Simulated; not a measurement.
**ZnS: Cd on a Zn site**

Computed with a plane-wave PAW code (scalar-relativistic, PAW set soft_2): PBE, no spin polarisation, 420 eV cutoff, k-mesh 2×2×2 shifted by half a step.

The relaxed host crystal (Kohn–Sham gap 2.02 eV):

```xyz
2
Lattice="0.0000 2.7212 2.7212 2.7212 0.0000 2.7212 2.7212 2.7212 0.0000" Properties=species:S:1:pos:R:3 pbc="T T T"
Zn    0.0000    0.0000    0.0000
S     1.3606    1.3606    1.3606
```

Supercell of 32 atoms, rows of the matrix [[-1,-1,3],[-1,-1,-1],[3,-1,-1]] times the cell vectors; Cd on a Zn site at (0.000, 0.000, 0.000) in fractions of the cell above. Atoms are relaxed at the host's cell.

Distances from the Cd atom (Å), by shell of the perfect crystal:

```
shell  perfect crystal  relaxed, charge 0
  4 S             2.36               2.52
```

```csv
charge,gap of the cell on the mesh (eV),carriers
0,3.55,none in the bands
```

On this mesh the host's own supercell has a gap of 3.59 eV.

Formation energy of the neutral defect: 0.50 eV, taking atoms from and to the elements' standard states (no corrections for gases), so it belongs to those chemical potentials alone.

Caveats: semilocal functionals make gaps too small, which shifts levels too; small supercell, so energies and levels can be off by tenths of an eV; the atoms kept the symmetry of the start, so a distorted state could lie lower.

Cadmium pushes its four sulfur neighbours outward, from 2.36 to 2.52 Å, close to the usual tetrahedral Cd–S bond length. The driving force is the larger covalent radius of Cd, and the surrounding ZnS lattice takes up the resulting strain. Cd and Zn are isovalent, so the substitution leaves the bonding states filled and adds no carriers.

The gaps of 3.55 and 3.59 eV lie far above the host's 2.02 eV because the shifted mesh misses the zone centre, where zinc blende ZnS has its direct gap. They therefore don't indicate a widening by Cd, and their small difference is no reliable measure of alloy narrowing.

The formation energy of 0.50 eV refers to exchange between the elemental metals, so it includes the stronger binding of Zn to sulfur as well as the misfit strain. Measured against CdS and ZnS instead, the cost would probably be much smaller, in keeping with the known miscibility of the two sulfides. A single dilute composition doesn't establish how Cd atoms interact or whether they cluster.

Run times: 4 of the runs behind this (inputs of 2 to 32 atoms) took 0.63 to 20 s of wall time each, on 8 threads of Arm Neoverse V2. Among them: PBE cell relaxation (2 atoms), 1.2 s; PBE single point (32 atoms), 5.4 s; PBE relaxation (32 atoms), 20 s. Launch command: `dft run input.yaml --threads 8 --pin off --max-ram 16384MiB --backend cpu --events-out ev --progress --plain --runs-dir out`. Each time covers all that its run computed. The machines were shared, and the program was a development build.
